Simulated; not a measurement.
**Barrier of one jump, Sb in AlN**

These are results of DFT PBE, scalar-relativistic, plane waves, PAW, not measurements. (420 eV cutoff, 2×2×2 k-mesh, shifted by half a step, Gaussian smearing of 0.02 eV, no spin polarisation)

In a supercell of 32 host sites, Sb trades places with a neighbouring N vacancy, moving 2.73 Å between the relaxed ends. Climbing-image nudged elastic band at fixed cell with images 0 (start) to 6 (end), the path measured over all atoms, converged to 0.05 eV/Å; the order of the saddle wasn't checked, and the small cell leaves errors of about a tenth of an eV.

A cell with an odd number of electrons and no spin polarisation is a metal by construction and may be lower with spin. Spin-orbit coupling is left out, which matters for the bands and energies of heavy elements.

Command:

```bash
dft run input.yaml --threads 4 --pin off --max-ram 8192MiB --backend cpu --events-out ev --progress --plain --runs-dir out
```

Input:

```yaml
crystal:
  lattice:
    - [-4.4031742052, 4.4031742052, -4.4031742052]
    - [4.4031742052, 4.4031742052, 4.4031742052]
    - [4.4031742052, -4.4031742052, -4.4031742052]
  atoms:
    - { symbol: Al, position: [0.509129537, 0.5154549018, 0.0099322735] }
    - { symbol: Al, position: [0.2482573135, 0.7522283255, 0.0603146487] }
    - { symbol: Al, position: [0.7549108916, 0.4944033499, 0.75] }
    - { symbol: Al, position: [-0.0029531085, -0.0144063807, -0.0055321659] }
    - { symbol: Al, position: [0.5515761509, 0.7525271218, 0.75] }
    - { symbol: Al, position: [0.747468664, 0.2433715961, -0.0100468805] }
    - { symbol: Al, position: [0.2520960508, 0.084782688, 0.75] }
    - { symbol: Al, position: [-0.0620573352, 0.4419136768, 0.4396853513] }
    - { symbol: Al, position: [0.7525790574, 0.7411257852, 0.5055321659] }
    - { symbol: Al, position: [0.0131033639, 0.2649154702, 0.75] }
    - { symbol: Al, position: [0.2476323836, 0.4929139699, 0.2522908053] }
    - { symbol: Al, position: [0.5075155445, 0.0034184766, 0.5100468805] }
    - { symbol: Al, position: [0.2491972634, 0.2555226283, 0.4900677265] }
    - { symbol: Al, position: [0.0001098408, 0.750341812, 0.2659310792] }
    - { symbol: Al, position: [0.7453415782, -0.0093768354, 0.2477091947] }
    - { symbol: Al, position: [0.4841787617, 0.2344107329, 0.2340689208] }
    - { symbol: Sb, position: [0.2365294416, 0.7676991926, 0.75] }
    - { symbol: "N", position: [0.5034963719, 0.7468240211, 0.4900529667] }
    - { symbol: "N", position: [0.7594375093, 0.2464268169, 0.75] }
    - { symbol: "N", position: [0.255958978, 0.0120784618, 0.4886578497] }
    - { symbol: "N", position: [0.5057065441, 0.4940667352, 0.75] }
    - { symbol: "N", position: [-0.0074137179, 0.2371645692, 0.4858870899] }
    - { symbol: "N", position: [0.7567805329, 0.7555763888, 0.2652190348] }
    - { symbol: "N", position: [0.5088934172, 0.0056004133, 0.2662884535] }
    - { symbol: "N", position: [0.7230505458, 0.4775319682, 0.4851863138] }
    - { symbol: "N", position: [-0.0121357679, 0.7423456544, 0.0148136862] }
    - { symbol: "N", position: [0.241561498, 0.240357354, 0.2347809652] }
    - { symbol: "N", position: [-0.0073950363, 0.4893119598, 0.2337115465] }
    - { symbol: "N", position: [0.7634434052, 0.0067710543, 0.0099470333] }
    - { symbol: "N", position: [0.5173011283, 0.2734206121, 0.0113421503] }
    - { symbol: "N", position: [0.2566991922, 0.5012774793, 0.0141129101] }
basis:
  ecutwfc: 420
  xc_grid: 2
kpoints:
  mp_grid: { grid: [2, 2, 2], shift: [0.5, 0.5, 0.5] }
hamiltonian:
  xc: pbe
scf:
  occupations: { method: gaussian, width: 0.02 }
output:
  forces: true
neb:
  images: 5
  f_tol: 0.05
  max_iterations: 70
  order_check: false
  final_atoms:
    - { symbol: Al, position: [0.4933784756, 0.4974537945, -0.0100568248] }
    - { symbol: Al, position: [0.2355756686, 0.7470434575, -0.0055485085] }
    - { symbol: Al, position: [0.744435157, 0.5049028415, 0.75] }
    - { symbol: Al, position: [0.0022072004, -0.0017163382, 0.0602952022] }
    - { symbol: Al, position: [0.5149119828, 0.7630741727, 0.75] }
    - { symbol: Al, position: [0.76543203, 0.2591305479, 0.009926599] }
    - { symbol: Al, position: [0.334773839, 0.0020066681, 0.75] }
    - { symbol: Al, position: [-0.0088758228, 0.5025919661, 0.5055485085] }
    - { symbol: Al, position: [0.6919119982, 0.6879884596, 0.4397047978] }
    - { symbol: Al, position: [0.0025363215, 0.3015760976, 0.75] }
    - { symbol: Al, position: [0.2406118361, 0.4953384, 0.2477023937] }
    - { symbol: Al, position: [0.505505431, -0.0007960511, 0.490073401] }
    - { symbol: Al, position: [0.2534353004, 0.2575106193, 0.5100568248] }
    - { symbol: Al, position: [0.0003377936, 0.7501111305, 0.2659032426] }
    - { symbol: Al, position: [0.7429094424, -0.0023639937, 0.2522976063] }
    - { symbol: Al, position: [0.484434551, 0.234207888, 0.2340967574] }
    - { symbol: Sb, position: [0.0177321002, 0.9865367786, 0.75] }
    - { symbol: "N", position: [0.4871510238, 0.7425916577, 0.4858887637] }
    - { symbol: "N", position: [0.7440840228, 0.2556977081, 0.75] }
    - { symbol: "N", position: [0.2620664233, 0.0059404524, 0.4886695521] }
    - { symbol: "N", position: [0.4964684917, 0.5094162945, 0.75] }
    - { symbol: "N", position: [-0.0031585851, 0.2535033485, 0.4900590654] }
    - { symbol: "N", position: [0.7393147385, 0.7426116365, 0.2337166993] }
    - { symbol: "N", position: [0.4903434772, -0.0084289707, 0.2347855418] }
    - { symbol: "N", position: [0.7275450516, 0.4730916941, 0.4852104563] }
    - { symbol: "N", position: [-0.0076654046, 0.7378812378, 0.0147895437] }
    - { symbol: "N", position: [0.2555980392, 0.2588949372, 0.2662833007] }
    - { symbol: "N", position: [0.0055579354, 0.5067854875, 0.2652144582] }
    - { symbol: "N", position: [0.7512622601, 0.006702894, 0.0141112363] }
    - { symbol: "N", position: [0.5233968712, 0.2672709003, 0.0113304479] }
    - { symbol: "N", position: [0.2567823495, 0.5134442832, 0.0099409346] }
```

Course of the band:

| iteration | largest band force (eV/Å) | climbing image | energies over image 0 (eV) |
| --- | --- | --- | --- |
| 1 | 71.113 | none | 0.000 3.220 14.065 22.363 14.067 3.221 0.000 |
| 2 | 27.237 | none | 0.000 1.193 5.303 8.003 5.308 1.194 0.000 |
| 3 | 13.278 | none | 0.000 0.511 2.628 4.281 2.629 0.511 0.000 |
| 4 | 5.202 | none | 0.000 0.361 1.642 2.665 1.642 0.361 0.000 |
| 5 | 1.946 | none | 0.000 0.356 1.364 2.205 1.364 0.356 0.000 |
| 6 | 0.483 | 3 | 0.000 0.377 1.311 2.072 1.311 0.377 0.000 |
| 7 | 1.395 | 3 | 0.000 0.446 1.348 2.070 1.348 0.445 0.000 |
| 8 | 0.601 | 3 | 0.000 0.450 1.229 1.886 1.228 0.449 0.000 |
| 9 | 0.319 | 3 | 0.000 0.458 1.222 1.859 1.220 0.456 0.000 |
| 10 | 0.095 | 3 | 0.000 0.468 1.216 1.854 1.215 0.467 0.000 |
| 11 | 0.048 | 3 | 0.000 0.473 1.213 1.854 1.212 0.471 0.000 |

Final band:

```csv
image,path (Å),E − E(0) (eV),Sb x (Å),Sb y (Å),Sb z (Å),force on Sb (eV/Å)
0,0.00,0.000,5.641,1.119,-0.964,0.01
1,0.82,0.473,5.894,1.180,-0.711,0.46
2,1.64,1.213,6.154,1.297,-0.450,0.61
3,2.45,1.854,6.605,1.321,0.000,0.01
4,3.27,1.212,7.055,1.296,0.450,0.62
5,4.09,0.471,7.316,1.180,0.711,0.46
6,4.90,0.000,7.568,1.120,0.963,0.01
```

Barrier 1.85 eV. Time: 3.9 min on 4 threads of AMD EPYC 7B13 (Zen 3), on a shared host, peak memory 1.8 GiB.